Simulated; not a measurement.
Input file:

```yaml
crystal:
  lattice:
    - [4.0131019584, 0.0, 0.0]
    - [-2.0065509792, 3.475448244, 0.0]
    - [0.0, 0.0, 4.8875588433]
  atoms:
    - { symbol: Al, position: [0.0, 0.0, 0.0] }
    - { symbol: Al, position: [0.3333333333, 0.6666666667, 0.3521831362] }
    - { symbol: Al, position: [0.6666666667, 0.3333333333, 0.6478168638] }
    - { symbol: Cu, position: [0.3333333333, 0.6666666667, 0.8412584818] }
    - { symbol: Cu, position: [0.6666666667, 0.3333333333, 0.1587415182] }
basis:
  ecutwfc: 420
kpoints:
  mp_grid: { grid: [12, 12, 8] }
hamiltonian:
  xc: pbe
scf:
  occupations: { method: gaussian, width: 0.1 }
output:
  forces: true
  stress: true
  eigenvalues: true
relax:
  adjacent_minimum: "off"
  f_tol: 0.01
  max_steps: 30
  cell: { stress_tol: 0.1, fix: [volume] }
```

Launched with
```bash
dft run input.yaml --threads 1 --pin off --max-ram 2560MiB --backend cpu --events-out ev --progress --plain --runs-dir out
```

Theory: DFT PBE, scalar-relativistic, plane waves, PAW.

From the run's log, abridged:

```
Pseudopotentials: kind: paw
Pseudopotential: Al, paw, valence charge 3, recommended cutoff 420 eV (normal)
Pseudopotential: Cu, paw, valence charge 19, recommended cutoff 420 eV (normal)
Functional definition: PBE
Crystal: 5 atoms, lattice volume = 68.168 Å³
Basis set: ecut = 420 eV, 1361 PW (Γ), exchange–correlation on 54×54×72 points (8 copies of the dense FFT grid, shifted against one another)
Bands: 29, of which v1, the nominal top of the filled ones, is band 24 counted from 1 (23 counted from 0)
Symmetry: 12 space group operations
Space group: P-3m1 (ITA 164), of the structure as read, at distance tolerance 4.1e-5 Å
k-points: 131 of 1152
Initial density: superposition of atomic densities (neutral atoms: chi_scale 0, normalization atom), corrected by the library's trained network
Initial wavefunctions: pseudopotential atomic-orbital guess
Functional: x = pbe(κ = 0.804, μ = 0.21951497), c = pbe(β = 0.06672455)
SCF iter   1: F=—  HF=-14863.446902 eV  |F-HF|=—  |Δ(HF+E_count)|=         —  Δρ=3.52e-3  dr2=9.78e-3  ethr=1.77e-3  ⟨swp⟩=6.3  Hψ=17073  notcnv=0
SCF iter   2: F=—  HF=-14863.445712 eV  |F-HF|=—  |Δ(HF+E_count)|=   1.19e-3  Δρ=1.47e-3  dr2=2.98e-3  ethr=2.08e-5  ⟨swp⟩=1.7  Hψ=5084  notcnv=0
SCF iter   3: F=—  HF=-14863.445221 eV  |F-HF|=—  |Δ(HF+E_count)|=   4.91e-4  Δρ=1.08e-3  dr2=1.26e-3  ethr=6.35e-6  ⟨swp⟩=2.1  Hψ=5581  notcnv=0
SCF iter   4: F=—  HF=-14863.444998 eV  |F-HF|=—  |Δ(HF+E_count)|=   2.22e-4  Δρ=4.76e-4  dr2=1.59e-4  ethr=2.67e-6  ⟨swp⟩=2.0  Hψ=5015  notcnv=0  defer=4
SCF iter   5: F=—  HF=-14863.444983 eV  |F-HF|=—  |Δ(HF+E_count)|=   1.57e-5  Δρ=2.26e-4  dr2=2.10e-5  ethr=3.39e-7  ⟨swp⟩=2.0  Hψ=5477  notcnv=0
SCF iter   6: F=—  HF=-14863.444799 eV  |F-HF|=—  |Δ(HF+E_count)|=   1.84e-4  Δρ=6.58e-5  dr2=2.53e-6  ethr=4.46e-8  ⟨swp⟩=2.4  Hψ=5368  notcnv=0  defer=1
SCF iter   7: F=—  HF=-14863.444800 eV  |F-HF|=—  |Δ(HF+E_count)|=   1.01e-6  Δρ=1.23e-5  dr2=1.20e-7  ethr=5.39e-9  ⟨swp⟩=2.0  Hψ=5577  notcnv=0  defer=1
SCF iter   8: F=-14863.444800 eV  HF=-14863.444800 eV  |F-HF|=3.98e-9  |Δ(HF+E_count)|=   5.25e-8  Δρ=3.93e-6  dr2=1.16e-8  ethr=2.13e-10  ⟨swp⟩=7.6  Hψ=15582  notcnv=0
SCF 1 converged in 8 iterations: F = -14863.444800 eV  dr2 = 1.16e-8
relax step   1: F+E_penalty+E_count = -14863.44480000 eV  Δ(F+E_penalty+E_count) = +0.000e0 eV  max|allowed force component| = 2.010e-2 eV/Å  Δτ_max = 0.0000 Å  P = +12.063 GPa  Ω = 68.168 Å³  fix = [volume]  reactions: volume +12.063 GPa (8 SCF iters, dr2 threshold 1.00e-7 eV, accepted)
Initial density: handed on by an earlier stage of this run
Initial wavefunctions: those handed on with the density
SCF iter   1: F=—  HF=-14863.445076 eV  |F-HF|=—  |Δ(HF+E_count)|=         —  Δρ=2.30e-4  dr2=2.21e-5  ethr=4.56e-8  ⟨swp⟩=2.9  Hψ=18514  notcnv=0
SCF iter   2: F=—  HF=-14863.444886 eV  |F-HF|=—  |Δ(HF+E_count)|=   1.90e-4  Δρ=1.26e-4  dr2=6.92e-6  ethr=4.56e-8  ⟨swp⟩=1.2  Hψ=4296  notcnv=0
SCF iter   3: F=—  HF=-14863.444883 eV  |F-HF|=—  |Δ(HF+E_count)|=   3.07e-6  Δρ=2.30e-5  dr2=2.10e-7  ethr=1.47e-8  ⟨swp⟩=2.0  Hψ=6544  notcnv=0
SCF iter   4: F=-14863.444883 eV  HF=-14863.444883 eV  |F-HF|=8.03e-9  |Δ(HF+E_count)|=   3.78e-8  Δρ=7.93e-6  dr2=2.19e-8  ethr=4.47e-10  ⟨swp⟩=2.2  Hψ=5983  notcnv=0
SCF iter   5: F=-14863.444883 eV  HF=-14863.444883 eV  |F-HF|=7.04e-10  |Δ(HF+E_count)|=   3.45e-9  Δρ=2.19e-6  dr2=2.29e-9  ethr=4.66e-11  ⟨swp⟩=2.9  Hψ=6938  notcnv=0
SCF iter   6: F=-14863.444883 eV  HF=-14863.444883 eV  |F-HF|=2.55e-11  |Δ(HF+E_count)|=  4.91e-11  Δρ=3.98e-7  dr2=1.22e-10  ethr=4.87e-12  ⟨swp⟩=2.0  Hψ=11075  notcnv=0
SCF 2 converged in 6 iterations: F = -14863.444883 eV  dr2 = 1.22e-10
relax step   2: F+E_penalty+E_count = -14863.44488299 eV  Δ(F+E_penalty+E_count) = -8.299e-5 eV  max|allowed force component| = 1.362e-2 eV/Å  Δτ_max = 0.0014 Å  P = +12.054 GPa  Ω = 68.168 Å³  energy of the carried Pulay correction = +2.349e-17 eV  fix = [volume]  reactions: volume +12.054 GPa (6 SCF iters, dr2 threshold 2.58e-8 eV, accepted)
SCF iter   1: F=—  HF=-14863.445116 eV  |F-HF|=—  |Δ(HF+E_count)|=         —  Δρ=3.01e-4  dr2=3.44e-5  ethr=7.14e-8  ⟨swp⟩=2.0  Hψ=15725  notcnv=0
SCF iter   2: F=—  HF=-14863.444927 eV  |F-HF|=—  |Δ(HF+E_count)|=   1.89e-4  Δρ=1.66e-4  dr2=1.09e-5  ethr=7.14e-8  ⟨swp⟩=1.0  Hψ=3799  notcnv=0
SCF iter   3: F=—  HF=-14863.444914 eV  |F-HF|=—  |Δ(HF+E_count)|=   1.30e-5  Δρ=2.42e-5  dr2=2.65e-7  ethr=2.32e-8  ⟨swp⟩=2.0  Hψ=6557  notcnv=0
SCF iter   4: F=—  HF=-14863.444914 eV  |F-HF|=—  |Δ(HF+E_count)|=   2.10e-8  Δρ=1.08e-5  dr2=5.12e-8  ethr=5.65e-10  ⟨swp⟩=2.1  Hψ=5750  notcnv=0
SCF iter   5: F=-14863.444914 eV  HF=-14863.444914 eV  |F-HF|=2.24e-9  |Δ(HF+E_count)|=   4.68e-9  Δρ=3.41e-6  dr2=6.20e-9  ethr=1.09e-10  ⟨swp⟩=2.5  Hψ=5631  notcnv=0
SCF iter   6: F=-14863.444914 eV  HF=-14863.444914 eV  |F-HF|=9.09e-11  |Δ(HF+E_count)|=  1.82e-12  Δρ=7.01e-7  dr2=3.39e-10  ethr=1.32e-11  ⟨swp⟩=2.1  Hψ=13137  notcnv=0
SCF 3 converged in 6 iterations: F = -14863.444914 eV  dr2 = 3.39e-10
relax step   3: F+E_penalty+E_count = -14863.44491412 eV  Δ(F+E_penalty+E_count) = -3.113e-5 eV  max|allowed force component| = 2.260e-3 eV/Å  Δτ_max = 0.0017 Å  P = +12.047 GPa  Ω = 68.168 Å³  energy of the carried Pulay correction = +3.523e-17 eV  fix = [volume]  reactions: volume +12.047 GPa (6 SCF iters, dr2 threshold 1.16e-8 eV, accepted)
Initial wavefunctions: pseudopotential atomic-orbital guess (no wavefunctions were taken with the density)
SCF iter   1: F=—  HF=-14863.445090 eV  |F-HF|=—  |Δ(HF+E_count)|=         —  Δρ=2.33e-6  dr2=3.57e-9  ethr=1.02e-7  ⟨swp⟩=3.0  Hψ=26750  notcnv=0
SCF iter   2: F=—  HF=-14863.444913 eV  |F-HF|=—  |Δ(HF+E_count)|=   1.77e-4  Δρ=1.22e-6  dr2=8.35e-10  ethr=7.60e-12  ⟨swp⟩=3.0  Hψ=8898  notcnv=0
SCF iter   3: F=—  HF=-14863.444913 eV  |F-HF|=—  |Δ(HF+E_count)|=  8.55e-11  Δρ=9.00e-7  dr2=5.00e-10  ethr=1.78e-12  ⟨swp⟩=1.0  Hψ=3799  notcnv=0
SCF iter   4: F=-14863.444913 eV  HF=-14863.444913 eV  |F-HF|=5.09e-11  |Δ(HF+E_count)|=  7.09e-11  Δρ=2.92e-7  dr2=4.88e-11  ethr=1.06e-12  ⟨swp⟩=2.2  Hψ=5390  notcnv=0
SCF iter   5: F=-14863.444913 eV  HF=-14863.444913 eV  |F-HF|=3.64e-12  |Δ(HF+E_count)|=  1.46e-11  Δρ=9.24e-8  dr2=3.59e-12  ethr=1.00e-12  ⟨swp⟩=1.0  Hψ=3799  notcnv=0
SCF iter   6: F=-14863.444913 eV  HF=-14863.444913 eV  |F-HF|=1.82e-12  |Δ(HF+E_count)|=  1.82e-12  Δρ=3.01e-8  dr2=3.57e-13  ethr=1.00e-12  ⟨swp⟩=1.0  Hψ=3799  notcnv=0
SCF iter   7: F=-14863.444913 eV  HF=-14863.444913 eV  |F-HF|=3.64e-12  |Δ(HF+E_count)|=  5.46e-12  Δρ=1.68e-8  dr2=1.78e-13  ethr=1.00e-12  ⟨swp⟩=1.0  Hψ=3799  notcnv=0
SCF iter   8: F=-14863.444913 eV  HF=-14863.444913 eV  |F-HF|=1.82e-12  |Δ(HF+E_count)|=    0.00e0  Δρ=9.45e-9  dr2=6.38e-14  ethr=1.00e-12  ⟨swp⟩=1.0  Hψ=8162  notcnv=0
SCF 4 converged in 8 iterations: F = -14863.444913 eV  dr2 = 6.38e-14
SCF converged after 8 iterations
Free energy (F): -14863.444913 eV
Harris-Foulkes:  -14863.444913 eV  (|F-HF|=1.82e-12)
Internal energy: -14863.439039 eV  (E = F + TS)
E sigma→0 (E₀):  -14863.441976 eV
Entropy (-TS):   -0.005874 eV (-1.175 meV/atom)
Fermi energy:    12.286614 eV
--- Per-component energies (eV) ---
  E_band       = -898.561536
  E_kinetic    = 676.259173
  E_local      = -11457.614439  (includes V_loc(G=0)·N_el)
  E_nonlocal   = 797.430988
  E_hartree    = 5152.562331
  E_xc         = -303.995939
  E_vxc        = -325.652693  (∫ρ·V_xc dr)
  E_paw        = -4716.892078  (= ΣΔE_a)
  E_vpaw       = -894.109787  (= ΣTr[D̂ρ^β])
  E_aug_tail   = 0.000565  (compensation charges beyond the density's cutoff)
  E_ewald      = -5011.189640
  E_smearing   = -0.005874  (= −TS)
--- Forces (eV/Å), atoms counted from 1 ---
  atom   1  Al     0.00000000     0.00000000     0.00000000
  atom   2  Al     0.00000000     0.00000000    -0.00134864
  atom   3  Al     0.00000000     0.00000000     0.00134864
  atom   4  Cu     0.00000000     0.00000000     0.00225706
  atom   5  Cu     0.00000000     0.00000000    -0.00225706
--- Stress (GPa, compression-positive) ---
       12.052459       0.000000       0.000000
        0.000000      12.052459       0.000000
        0.000000       0.000000      12.036348
  P = ⅓ Tr σ = 12.0471 GPa (120.471 kbar)
--- Band table (eV; the first three rows and the last of 131) ---
  k-point 0: bands = ["-102.2656", "-102.2637", "-59.6302", "-59.6226", "-59.6179", "-59.6179", "-59.6091", "-59.6091", "0.5311", "5.5252", "6.0878", "6.6261", "6.6261", "6.9952", "6.9952", "7.5662", "7.5662", "7.9742", "7.9742", "8.4733", "8.4781", "12.0322", "12.0322", "13.6793", "13.6793", "15.1382", "15.4279", "17.8679", "17.8679"]
  k-point 1: bands = ["-102.2656", "-102.2637", "-59.6302", "-59.6226", "-59.6179", "-59.6179", "-59.6091", "-59.6091", "0.6239", "4.9510", "6.2993", "6.6123", "6.6123", "6.9867", "6.9867", "7.5888", "7.5888", "7.9457", "7.9744", "7.9744", "9.5492", "12.1370", "12.1370", "13.7292", "13.7292", "15.1581", "15.4824", "16.9522", "16.9522"]
  k-point 2: bands = ["-102.2656", "-102.2637", "-59.6302", "-59.6226", "-59.6179", "-59.6179", "-59.6091", "-59.6091", "0.8954", "4.0154", "6.4625", "6.5816", "6.5816", "6.9644", "6.9644", "7.6492", "7.6492", "7.7526", "7.9683", "7.9683", "11.0425", "12.4445", "12.4445", "13.8589", "13.8589", "15.2119", "15.6331", "15.8687", "15.8687"]
  k-point 130: bands = ["-102.2647", "-102.2647", "-59.6284", "-59.6284", "-59.6193", "-59.6117", "-59.6117", "-59.6079", "5.1631", "5.2871", "5.2871", "5.7005", "5.7005", "6.4829", "7.2445", "7.2445", "7.2481", "7.6566", "7.9511", "7.9511", "8.2773", "8.3381", "8.3381", "9.7520", "17.1286", "17.5929", "17.5929", "18.4914", "18.4914"]
--- Relaxed structure (3 steps of the walk, 3 accepted, 1 SCFs on fresh bases) ---
  F+E_penalty+E_count = -14863.44491305 eV   max|allowed force component| = 2.257e-3 eV/Å   (the final SCF, on the basis selected at the relaxed cell)
  cell:  # Å, volume = 68.1684 Å³
    - [4.01259305, 0.0, 0.0]
    - [-2.00629652, 3.47500752, 0.0]
    - [0.0, 0.0, 4.88879866]
  atoms:
    - { symbol: Al, position: [0.0, 0.0, 0.0] }
    - { symbol: Al, position: [0.33333333, 0.66666666, 0.35270139] }
    - { symbol: Al, position: [0.66666666, 0.33333333, 0.64729860] }
    - { symbol: Cu, position: [0.33333333, 0.66666666, 0.84187072] }
    - { symbol: Cu, position: [0.66666666, 0.33333333, 0.15812927] }
```

The relaxation met its thresholds.

The run took 30 s on 1 thread of Intel(R) Xeon(R) 6975P-C (Granite Rapids), with other jobs on the host, peak memory 0.53 GiB.